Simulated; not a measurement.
## Migration of F in GeS

These are results of an electronic-structure code, DFT PBE, scalar-relativistic, plane waves, PAW, not measurements. (420 eV cutoff, 3×3×2 k-mesh, shifted by half a step, Gaussian smearing of 0.02 eV, no spin polarisation)

Host crystal, relaxed:

```
Ge S
1.0
    10.78541    0.00000    0.00000
     0.00000    3.66482    0.00000
     0.00000    0.00000    4.45824
Ge S
4 4
Direct
  0.87403 0.25000 0.36452
  0.12597 0.75000 0.63548
  0.62597 0.75000 0.86452
  0.37403 0.25000 0.13548
  0.65293 0.25000 0.50257
  0.34707 0.75000 0.49743
  0.84707 0.75000 0.00257
  0.15293 0.25000 0.99743
```

In a supercell of 16 host sites with charge -1, interstitial F hops to an equivalent place, moving 2.24 Å between the relaxed ends. Climbing-image nudged elastic band at fixed cell with images 0 (start) to 6 (end), the path measured over all atoms, converged to 0.05 eV/Å; the order of the saddle wasn't checked, and the small cell leaves errors of about a tenth of an eV. At the top the atom squeezes straight between two others, where symmetry can hold a band on a ridge, so a bent path, such as one by way of a neighbouring hole, may have a much lower barrier.

Supercell rows in host cell vectors: 0 1 -1; 0 1 1; 1 0 0. F was set at (0.045, 0.750, 0.150) of the host cell.

At the relaxed start F has 1 Ge at 1.94 Å, 1 S at 2.52 Å, 1 S at 2.70 Å, 1 Ge at 2.70 Å, 1 S at 2.71 Å, 1 Ge at 2.72 Å, 1 Ge at 2.76 Å.

**Question.** What barrier does the band give, and what surrounds the atom at the top?

**Answer.** 0.11 eV at image 3, where F has 2 Ge at 2.10 Å, 2 S at 2.55 Å, 1 S at 3.14 Å, 1 S at 3.15 Å.

Cost: 1 run of about 15 core-minutes, on Arm Neoverse V2 (shared hosts).